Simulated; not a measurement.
YbCuSb: Eu on a Cu site

Level of theory: r2SCAN, collinear spin, scalar-relativistic; plane waves to 500 eV (PAW set soft_2), k-mesh 3×3×3.

The relaxed host crystal (no gap at this level of theory):

```
CELL_PARAMETERS angstrom
4.42582 0.00000 0.00000
-2.21291 3.83288 0.00000
0.00000 0.00000 7.88489
ATOMIC_POSITIONS crystal
Cu 0.66667 0.33333 0.49895
Cu 0.33333 0.66667 0.99895
Sb 0.33333 0.66667 0.50015
Sb 0.66667 0.33333 0.00015
Yb 0.00000 0.00000 0.24989
Yb 0.00000 0.00000 0.74989
```

Supercell of 18 atoms, rows of the matrix [[-1,-2,0],[2,1,0],[0,0,1]] times the cell vectors; Eu on a Cu site at (0.667, 0.333, 0.499) in fractions of the cell above. Atoms are relaxed at the host's cell, from a start shaken by 0.03 Å near the defect. The cell loses 1 of its 6 Cu, so this is a heavily doped crystal.

Problem. How does the lattice relax around the defect?

Solution. Nearest atoms to the Eu atom: in the perfect crystal Sb 2.56 Å, Sb 2.56 Å, Sb 2.56 Å; relaxed Sb 2.93 Å, Sb 2.93 Å, Sb 2.93 Å.

The largest move of an atom from its ideal place is 1.2 Å, so the cell rearranged and didn't merely relax.

```tsv
charge	moment of the cell (μB)	moment on Eu (μB)	4f electrons on Eu	gap of the cell on the mesh (eV)
0	7.58	6.82	6.9	0.00
```

At charge 0 the moment on Eu would suit Eu2+, but the cell's moment of 7.6 μB shows that further unpaired electrons or holes are there (moments: 1 Eu of 6.82).

No formation energy is given, since most atoms moved, by that rearrangement or by a distortion of the host itself.

Caveats: 4f shell without a U, which puts 4f levels too near the Fermi level; open f or d shells may hold a state above the lowest; most atoms moved far, the host may distort by itself; small supercell, so energies and levels can be off by tenths of an eV; one random start near the defect, so other minima are possible.

Wall-clock times, where recorded: r2SCAN single point (18 atoms), 11 s; r2SCAN cell relaxation (6 atoms), 59 s; r2SCAN relaxation (18 atoms), 15 min. They ran on 8 threads of Intel Xeon 6975P-C (Granite Rapids). Launch command: `dft run input.yaml --threads 8 --pin off --max-ram 14336MiB --backend cpu --events-out ev --progress --plain --runs-dir out`. This isn't a like-for-like benchmark. The machines were shared, so the times are rough. The program was a development build.
